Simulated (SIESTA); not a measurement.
**CrSBr: equation of state with PBE**

Crystal: CrSBr.

```
Br Cr S
1.0
     3.54046    0.00000    0.00000
     0.00000    4.75547    0.00000
     0.00000    0.00000    8.39404
Br Cr S
2 2 2
Direct
  0.50000 0.50000 0.33404
  0.00000 0.00000 0.66596
  0.00000 0.50000 0.12126
  0.50000 0.00000 0.87874
  0.00000 0.00000 0.07050
  0.50000 0.50000 0.92950
```

The cell is a database's computed one.

* Program: SIESTA 5.4.2
* Task: equation of state
* Functional: PBE
* Potentials or basis: PseudoDojo 0.4 standard (PBE files)
* Basis: DZP (energy shift 0.003 Ry; two zetas on semicore shells)
* Grid cutoff: 800 Ry
* Energy shift: 0.003 Ry
* k mesh: 8 × 6 × 3
* Occupations: fermi-dirac, width 0.05 eV
* Spin: collinear spin, ferromagnetic start
* Starting moments: [0.0, 0.0, 3.0, 3.0, 0.0, 0.0] μB

```
Equilibrium volume                        : 23.68 Å³/atom
Bulk modulus at fixed shape and positions : 66 GPa
Pressure derivative of the bulk modulus   : 4.7
```

Energy against volume, from the lowest point:
```csv
volume (Å³/atom),energy (meV/atom)
22.141,23.14
22.612,10.63
23.083,3.08
23.554,0.00
24.026,0.86
24.497,5.24
24.968,12.82
```

All runs of the series together: 28 min on 1 thread of Intel(R) Xeon(R) Platinum 8488C (Sapphire Rapids), with other jobs on the host.

Caveat: the cell was scaled at fixed shape and fractional positions, which overstates the stiffness of a crystal with free parameters, most of all of layers and chains; the basis of atomic orbitals isn't converged, which shifts pressures, moduli and gaps.
